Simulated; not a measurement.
## FeCO$_{3}$: reading a single point

```yaml
crystal:
  lattice:
    - [2.20062, 1.27052, 4.29339]
    - [-2.20062, 1.27052, 4.29339]
    - [0.00000, -2.54105, 4.29339]
  atoms:
    - { symbol: Fe, position: [0.00000, 0.00000, 0.00000] }
    - { symbol: Fe, position: [0.50000, 0.50000, 0.50000] }
    - { symbol: C, position: [0.25000, 0.25000, 0.25000] }
    - { symbol: C, position: [0.75000, 0.75000, 0.75000] }
    - { symbol: O, position: [0.53840, 0.96160, 0.25000] }
    - { symbol: O, position: [0.25000, 0.53840, 0.96160] }
    - { symbol: O, position: [0.96160, 0.25000, 0.53840] }
    - { symbol: O, position: [0.46160, 0.03840, 0.75000] }
    - { symbol: O, position: [0.75000, 0.46160, 0.03840] }
    - { symbol: O, position: [0.03840, 0.75000, 0.46160] }
```

Method: PBE, no spin polarisation; PAW, plane waves to 420 eV, 7×7×7 Γ-centred mesh, fermi-dirac occupations (width 0.0232 eV), atoms fixed.

**Band edges.** Within 0.7 eV of the edges, the states project mainly on Fe d (87 %) below the gap and on Fe d (67 %) and O p (17 %) above it.
**Electronic structure.** The gap is 0.85 eV, indirect (the least direct gap found is 1.00 eV).
**Forces.** The largest is on O5 (and as large on other atoms): 0.99 eV/Å, components (0.99, 0.00, 0.00). It makes 180° with the line to a nearest neighbour, C3 at 1.27 Å, pointing away from it.
**Stress.** The pressure is 36.5 GPa (compression positive), so with the atoms held at these fractions the cell would first expand; the forces are large, so a full relaxation may end otherwise. The principal stresses 32.8, 38.4, 38.4 GPa differ, so its shape would change too.
**Charges.** Bader charges in e: Fe +1.28, C +2.23, O -1.17. In the mean C gives up most and O takes most.

Origin: a database entry at a rescaled volume. Caveats: no spin polarisation, so a magnetic state may lie lower; atoms or cell far from equilibrium.

The run behind this (10 atoms in its input) needed 94 s on one thread (processor not recorded). The program was a development build.
